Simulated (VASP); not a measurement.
CdTe: equation of state with PBEsol

CdTe:

```
Te Cd
1.0
     4.63327    0.00000    0.00000
    -2.31663    4.01253    0.00000
     0.00000    0.00000    7.60243
Te Cd
2 2
Cartesian
  2.3166 1.3375 6.6494
  0.0000 2.6750 2.8481
  2.3166 1.3375 3.8040
  0.0000 2.6750 0.0028
```

Measurements of this composition are mostly on another form, of space group No. 216.

| Item | Value |
| --- | --- |
| Program | VASP 6.6.1 |
| Task | equation of state |
| Functional | PBEsol |
| Potentials or basis | VASP PAW PBE potentials, release 64 (Te, Cd) |
| Cutoff | 520 eV |
| k mesh | 7 × 7 × 4 |
| Occupations | fermi-dirac, width 0.05 eV |
| Spin | no spin polarisation |
| Ladder | free |
| Further INCAR settings | ALGO = Normal; EDIFF = 1e-07; NBANDS = 26 |

```
Equilibrium volume                        : 34.31 Å³/atom
Bulk modulus at fixed shape and positions : 41 GPa
Pressure derivative of the bulk modulus   : 4.8
```

Energy against volume, from the lowest point:
```csv
volume (Å³/atom),energy (meV/atom)
33.214,4.43
33.921,0.22
34.628,0.00
35.334,3.32
36.041,9.77
36.748,19.02
37.454,30.73
```

All runs of the series together: 9.6 min on 1 thread of Intel(R) Xeon(R) Platinum 8259CL CPU @ 2.50GHz (Skylake/Cascade Lake), on a shared host.

Caveat: the cell was scaled at fixed shape and fractional positions, which overstates the stiffness of a crystal with free parameters, most of all of layers and chains; the PAW data sets were made with another functional, which shifts forces and pressure a little. Spin-orbit coupling is left out, which matters for the levels of Te.
